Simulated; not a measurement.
# TiBrO: energy against volume, part 3 of 3

Aim, for TiBrO: follow the energy without spin against volume, then follow energy and moments against volume.

DFT PBE+U, scalar-relativistic, plane waves, PAW.

### Step 9. V/V0 = 1.18, start: ferromagnetic

input.yaml

```yaml
crystal:
  lattice:
    - [3.6847889349, 0.0, 0.0]
    - [0.0, 4.0018054765, 0.0]
    - [0.0, 0.0, 9.0127802771]
  atoms:
    - { symbol: Ti, position: [0.0, 0.5, 0.1108], spin: 1.0 }
    - { symbol: Ti, position: [0.5, 0.0, 0.8892], spin: 1.0 }
    - { symbol: Br, position: [0.5, 0.5, 0.328] }
    - { symbol: Br, position: [0.0, 0.0, 0.672] }
    - { symbol: O, position: [0.5, 0.5, 0.945] }
    - { symbol: O, position: [0.0, 0.0, 0.055] }
basis:
  ecutwfc: 420
kpoints:
  mp_grid: { grid: [8, 8, 4] }
hamiltonian:
  xc: pbe
  hubbard: { sites: [{ species: Ti, l: d, u_eff: 4.0 }] }
scf:
  occupations: { method: gaussian, width: 0.02 }
output:
  forces: true
  stress: true
  eigenvalues: true
  populations: true
  write_density: true
  write_potential: true
  elf: true
  volumetric_format: npy
magnetization:
  spin_polarized: true
```

Started as:

```
dft run input.yaml --threads 1 --pin off --max-ram 2560MiB --backend cpu --events-out ev --progress --plain --runs-dir out
```

Standard output:

```text
Warning: RAYON_NUM_THREADS=1 ignored (pool sized by the plan → 1); use --threads N
Ti: projections on atomic orbitals take those of the free atom [Ne] 3s2 3p6 3d2 4s2, of charge +0.00 (hamiltonian.pseudopotentials.projection_atoms); the dataset's partial waves leave at most 4.1e-7 of an orbital's norm unspanned inside its sphere
Br: projections on atomic orbitals take those of the free atom [Ar 3d10] 4s2 4p5, of charge +0.00 (hamiltonian.pseudopotentials.projection_atoms); the dataset's partial waves leave at most 2.8e-6 of an orbital's norm unspanned inside its sphere
O: projections on atomic orbitals take those of the free atom [He] 2s2 2p4, of charge +0.00 (hamiltonian.pseudopotentials.projection_atoms); the dataset's partial waves leave at most 1.9e-8 of an orbital's norm unspanned inside its sphere
Engine: dft, aarch64-unknown-linux-gnu
Pseudopotentials: kind: paw
Pseudopotential: Ti, paw, valence charge 12, recommended cutoff 420 eV (normal), Ti.paw
Pseudopotential: Br, paw, valence charge 7, recommended cutoff 420 eV (normal), Br.paw
Pseudopotential: O, paw, valence charge 6, recommended cutoff 420 eV (normal), O.paw
Functional definition: PBE
  parameter kappa = 0.804
  parameter beta = 0.06672455060314922
  exchange = pbe_x(kappa = kappa, mu = beta*pi^2/3)
  correlation = pbe_c(beta = beta)
Crystal: 6 atoms, lattice volume = 132.901 Å³
Basis set: ecut = 420 eV, 2607 PW (Γ), exchange–correlation on 50×54×128 points (8 copies of the dense FFT grid, shifted against one another)
Bands: 32, of which v1, the nominal top of the filled ones, is band 25 counted from 1 (24 counted from 0)
Symmetry: 8 space group operations
Space group: Pmmn (ITA 59), of the structure as read, at distance tolerance 5.1e-5 Å
Magnetic group: BNS 59.405 (UNI 503), of the structure as read, at distance tolerance 5.1e-5 Å
k-points: 75 of 256
Non-local potential: Ti, projectors of the file, l = 0: 3, l = 1: 2, l = 2: 3, l = 3: 1
Non-local potential: Br, projectors of the file, l = 0: 2, l = 1: 2, l = 2: 2
Non-local potential: O, projectors of the file, l = 0: 2, l = 1: 2, l = 2: 1
PAW form: soft (Blöchl's): semilocal exchange-correlation on the pseudo side does not see the compensation charge
PAW one-centre angular grid: Ti, 590 points (default); XC on 64 Gauss nodes
PAW one-centre angular grid: Br, 110 points (default); XC on 64 Gauss nodes
PAW one-centre angular grid: O, 110 points (default); XC on 64 Gauss nodes
Initial density: superposition of atomic densities (chi_scale 0.1, normalization cell, long waves kept (reshape's long-wave potential 0.09 eV rms))
Starting moments: Σ|m| = 2 μB on 2 of 6 sites
Initial wavefunctions: pseudopotential atomic-orbital guess
Functional: x = pbe(κ = 0.804, μ = 0.2195149727645171), c = pbe(β = 0.06672455060314922)
iter 1 solved again at ethr=2.83e-3 eV; its pass at ethr=3.10e-3 eV (dr2=1.41e0 eV) is discarded
SCF iter   1: F=—  HF=-11700.494799 eV  |F-HF|=—  |Δ(HF+E_count)|=         —  Δρ=2.28e-2 (↑2.28e-2 ↓1.68e-2)  dr2=1.42e0  dr2_m=1.54e-1  M=2.000 μB ∫|m|=2.629 μB  β_m=1.00  ethr=2.83e-3  ⟨swp⟩=1.0  Hψ=27149  notcnv=0
preconditioner: auto → Kerker (q_TF=auto, 2.318 Å⁻¹)  [metal: Δε(μ)=0.001 eV  Ē_g=8.059 eV  σ=0.020 eV  W_gap=0.02  n_scr=30 (ndim 8)  ℏωp=18.8 eV  f_vac=0.075  D(μ)=8.56/eV (n_scr^D=80)]
spin=Collinear: Kerker preconditioning applied to the charge; magnetization (m = ρ↑ − ρ↓) channel mixes plain (no charge-response kernel on spin).
SCF iter   2: F=—  HF=-11701.148406 eV  |F-HF|=—  |Δ(HF+E_count)|=   6.54e-1  Δρ=2.53e-2 (↑2.53e-2 ↓1.11e-2)  dr2=1.05e0  dr2_m=1.17e-1  M=2.000 μB ∫|m|=2.739 μB  β_m=1.00  ethr=2.83e-3  ⟨swp⟩=2.0  Hψ=5939  notcnv=0
SCF iter   3: F=—  HF=-11701.958590 eV  |F-HF|=—  |Δ(HF+E_count)|=   8.10e-1  Δρ=1.42e-2 (↑1.42e-2 ↓8.27e-3)  dr2=4.52e-1  dr2_m=1.82e-2  M=2.000 μB ∫|m|=2.614 μB  β_m=0.30  ethr=2.10e-3  ⟨swp⟩=2.3  Hψ=7116  notcnv=0  defer=127
SCF iter   4: F=—  HF=-11702.462907 eV  |F-HF|=—  |Δ(HF+E_count)|=   5.04e-1  Δρ=6.14e-3 (↑6.14e-3 ↓3.61e-3)  dr2=9.04e-2  dr2_m=1.17e-2  M=2.000 μB ∫|m|=2.538 μB  β_m=0.30  ethr=9.04e-4  ⟨swp⟩=2.7  Hψ=8755  notcnv=0  defer=189
SCF iter   5: F=—  HF=-11702.745517 eV  |F-HF|=—  |Δ(HF+E_count)|=   2.83e-1  Δρ=4.38e-3 (↑3.05e-3 ↓4.38e-3)  dr2=2.49e-2  dr2_m=8.22e-3  M=2.000 μB ∫|m|=2.473 μB  β_m=0.30  ethr=1.81e-4  ⟨swp⟩=2.7  Hψ=9629  notcnv=0  defer=255
SCF iter   6: F=—  HF=-11702.892267 eV  |F-HF|=—  |Δ(HF+E_count)|=   1.47e-1  Δρ=3.03e-3 (↑2.56e-3 ↓3.03e-3)  dr2=9.74e-3  dr2_m=5.87e-3  M=2.000 μB ∫|m|=2.428 μB  β_m=0.30  ethr=4.98e-5  ⟨swp⟩=2.5  Hψ=7709  notcnv=0  defer=335
SCF iter   7: F=—  HF=-11702.971724 eV  |F-HF|=—  |Δ(HF+E_count)|=   7.95e-2  Δρ=2.27e-3 (↑1.68e-3 ↓2.27e-3)  dr2=4.40e-3  dr2_m=4.12e-3  M=2.000 μB ∫|m|=2.399 μB  β_m=0.30  ethr=1.95e-5  ⟨swp⟩=2.4  Hψ=9193  notcnv=0  defer=369
SCF iter   8: F=—  HF=-11703.010513 eV  |F-HF|=—  |Δ(HF+E_count)|=   3.88e-2  Δρ=1.70e-3 (↑1.65e-3 ↓1.70e-3)  dr2=1.29e-3  dr2_m=3.14e-3  M=2.000 μB ∫|m|=2.367 μB  β_m=0.30  ethr=8.79e-6  ⟨swp⟩=2.6  Hψ=7650  notcnv=0  defer=369
SCF iter   9: F=—  HF=-11703.030962 eV  |F-HF|=—  |Δ(HF+E_count)|=   2.04e-2  Δρ=1.54e-3 (↑1.54e-3 ↓1.27e-3)  dr2=3.93e-4  dr2_m=2.32e-3  M=2.000 μB ∫|m|=2.341 μB  β_m=0.30  ethr=2.58e-6  ⟨swp⟩=2.2  Hψ=7615  notcnv=0  defer=371
[... 5 lines left out ...]
spin-set hold released at iteration 13 (site moments contracting): the magnetisation degrees of freedom join the quasi-Newton model from the next iteration; the mixer history was flushed
[... 11 lines left out ...]
SCF iter  22: F=-11703.054777 eV  HF=-11703.054777 eV  |F-HF|=1.13e-7  |Δ(HF+E_count)|=   2.36e-8  Δρ=2.42e-6 (↑2.42e-6 ↓2.11e-6)  dr2=1.21e-7  dr2_m=6.66e-11  M=2.000 μB ∫|m|=2.234 μB  β_m=1.00  ethr=2.50e-11  ⟨swp⟩=2.1  Hψ=7590  notcnv=0  κ⁻¹=1.0e0(r=1)
SCF iter  23: F=-11703.054777 eV  HF=-11703.054777 eV  |F-HF|=8.04e-10  |Δ(HF+E_count)|=   2.44e-8  Δρ=4.45e-7 (↑4.45e-7 ↓3.57e-7)  dr2=1.01e-9  dr2_m=2.37e-11  M=2.000 μB ∫|m|=2.234 μB  ethr=2.50e-11  ⟨swp⟩=6.1  Hψ=28227  notcnv=0
SCF 1 converged in 23 iterations: F = -11703.054777 eV  dr2 = 1.01e-9
Symmetry: 4 space group operations
k-points: 75 of 256 (time reversal used)
Initial density: read from a saved state, or passed on in memory by an earlier SCF of this step, an earlier step, the calling program or the single point that the run made first
Starting moments: Σ|m| = 2 μB on 2 of 6 sites; this step starts from the density that it was given
Initial wavefunctions: those read from a saved state, or passed on in memory by an earlier step or the calling program
iter 1 solved again at ethr=2.01e-12 eV; its pass at ethr=2.00e-6 eV (dr2=1.01e-9 eV) is discarded
SCF iter   1: F=—  HF=-11703.054777 eV  |F-HF|=—  |Δ(HF+E_count)|=         —  Δρ=4.45e-7 (↑4.45e-7 ↓3.57e-7)  dr2=1.01e-9  dr2_m=2.37e-11  M=2.000 μB ∫|m|=2.234 μB  ethr=2.01e-12  ⟨swp⟩=1.0  Hψ=26472  notcnv=0
preconditioner: auto → Resta (q_TF=auto, 2.318 Å⁻¹)  ε∞=5.5  [insulator: Δε(μ)=2.522 eV  Ē_g=8.829 eV  σ=0.020 eV  W_gap=1.00  n_scr=30 (ndim 8)  ℏωp=18.8 eV  f_vac=0.109  D(μ)=0.00/eV (n_scr^D=0)  ε∞_Penn≈5.5]
spin=Collinear: Resta preconditioning applied to the charge; magnetization (m = ρ↑ − ρ↓) channel mixes plain (no charge-response kernel on spin).
SCF iter   2: F=—  HF=-11703.054780 eV  |F-HF|=—  |Δ(HF+E_count)|=   3.18e-6  Δρ=4.48e-5 (↑4.48e-5 ↓3.19e-5)  dr2=1.71e-5  dr2_m=9.20e-8  M=2.000 μB ∫|m|=2.234 μB  ethr=2.00e-6  ⟨swp⟩=1.0  Hψ=17050  notcnv=0
SCF iter   3: F=—  HF=-11703.054777 eV  |F-HF|=—  |Δ(HF+E_count)|=   3.22e-6  Δρ=4.00e-6 (↑3.01e-6 ↓4.00e-6)  dr2=1.19e-7  dr2_m=1.58e-9  M=2.000 μB ∫|m|=2.234 μB  ethr=3.73e-8  ⟨swp⟩=1.0  Hψ=10200  notcnv=0
SCF iter   4: F=-11703.054777 eV  HF=-11703.054777 eV  |F-HF|=1.06e-10  |Δ(HF+E_count)|=   4.00e-8  Δρ=1.40e-7 (↑1.40e-7 ↓1.33e-7)  dr2=1.25e-10  dr2_m=5.98e-13  M=2.000 μB ∫|m|=2.234 μB  ethr=2.00e-10  ⟨swp⟩=1.0  Hψ=10200  notcnv=0
an SCF along what the orbitals of the run's state read of its open shells (or to have them read: on a GPU, or by another smearing), with 4 of the crystal's symmetry operations given up, reached no lower state that the run goes on to. This is no proof of a minimum
k-points: 102 of 256
iter 1 solved again at ethr=2.01e-12 eV; its pass at ethr=2.00e-6 eV (dr2=1.01e-9 eV) is discarded
SCF iter   1: F=—  HF=-11703.054777 eV  |F-HF|=—  |Δ(HF+E_count)|=         —  Δρ=4.45e-7 (↑4.45e-7 ↓3.57e-7)  dr2=1.01e-9  dr2_m=2.37e-11  M=2.000 μB ∫|m|=2.234 μB  ethr=2.01e-12  ⟨swp⟩=1.0  Hψ=36077  notcnv=0
spin=Collinear: Resta preconditioning applied to the charge; magnetization (m = ρ↑ − ρ↓) channel mixes plain (no charge-response kernel on spin).
SCF iter   2: F=—  HF=-11703.054780 eV  |F-HF|=—  |Δ(HF+E_count)|=   2.85e-6  Δρ=4.13e-5 (↑4.13e-5 ↓2.83e-5)  dr2=1.54e-5  dr2_m=9.37e-8  M=2.000 μB ∫|m|=2.234 μB  ethr=2.00e-6  ⟨swp⟩=1.0  Hψ=23261  notcnv=0
```

Wall time 5.5 min (1 thread of Arm Neoverse V2, shared host).

Time ran out before the run ended; nothing from it is used below.

These runs hit the time limit and are left out: V/V0 = 1.1.

### Step 10. What came out

What follows sums up all 3 parts.

| quantity | value |
| --- | --- |
| lowest point, start “no spin polarisation” | V/V0 = 1.04 |
| volume: V/V0 = 1.04 | pressure 1.8 GPa, gap on the mesh 2.42 eV, moments Ti +0.71 (×2) μB |
| volume: V/V0 = 1.18 | stopped at the time limit |

In words: For the start “no spin polarisation” the lowest point lies at V/V0 = 1.04. The base cell is magnetic, so this curve without spin is not the ground state's. The listed cell is far from this method's equilibrium (5.8 GPa, forces up to 0.43 eV/Å), so its values are not those of the relaxed crystal. The magnetic state reached may not be the lowest one. 
